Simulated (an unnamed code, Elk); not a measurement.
# Core levels of Zr

```
Zr
1.0
    -1.81000    1.81000    1.81000
     1.81000   -1.81000    1.81000
     1.81000    1.81000   -1.81000
Zr
1
Direct
  0.00000 0.00000 0.00000
```

The geometry is COD entry 9008559, unchecked; take it as a test cell.

Level of theory: Elk 11.2.3 with local patches, DFT, PBE, all-electron APW+lo, Dirac cores, scalar-relativistic bands.

Settings: a Γ-centred 13×13×13 k mesh, Fermi–Dirac smearing of 0.0544 eV, R·Kmax = 8 on the mean sphere radius, lmax = 10, no spin polarisation; the unnamed code's LAPW agrees with Elk's plain run of this crystal in finding no gap (where the two part, Elk's levels and gaps are left out).

Levels are Kohn–Sham eigenvalues in eV below the Fermi level. Cores are solved by the Dirac equation on point nuclei, without Breit or QED terms; the bands are scalar-relativistic. These are initial-state values: measured binding energies are usually larger (except deep s levels of the heaviest atoms), while splittings and shifts carry over better.

(1) List the core levels of Zr.

(2) What are the spin–orbit splittings of the core shells of Zr?

Shifts from these values (positive: deeper below the Fermi level) under changes of the run:

```
               change  Zr 1s (eV)  Zr 3d5/2 (eV)
volume scaled by 0.97       -0.11          -0.11
      functional AM05           ?          +0.05
       functional LDA           ?          +0.08
volume scaled by 1.03       +0.10          +0.10
volume scaled by 0.94       -0.22          -0.22
volume scaled by 0.98       -0.07          -0.07
volume scaled by 1.01       +0.03          +0.03
volume scaled by 1.04       +0.14          +0.14
volume scaled by 0.96       -0.14          -0.14
volume scaled by 0.99       -0.04          -0.04
volume scaled by 1.02       +0.07          +0.07
volume scaled by 1.06       +0.20          +0.20
```

(3) Fill in "Zr 1s (eV)" for the row "functional AM05".

(4) Fill in "Zr 1s (eV)" for the row "functional LDA".

Results:

(1) 1s 17811.4, 2s 2462.3, 2p1/2 2253.4, 2p3/2 2167.5, 3s 398.46, 3p1/2 320.71, 3p3/2 307.04, 3d3/2 170.00, 3d5/2 167.51.

(2) 2p 85.9 eV, 3p 13.7 eV, 3d 2.5 eV.

(3) -24.18.

(4) -26.14.

Wall-clock: unnamed code, 14 s, on one thread of Arm Neoverse N1 or Arm Neoverse V1 (where recorded). Some hosts were shared with other jobs. The unnamed code was a development build.
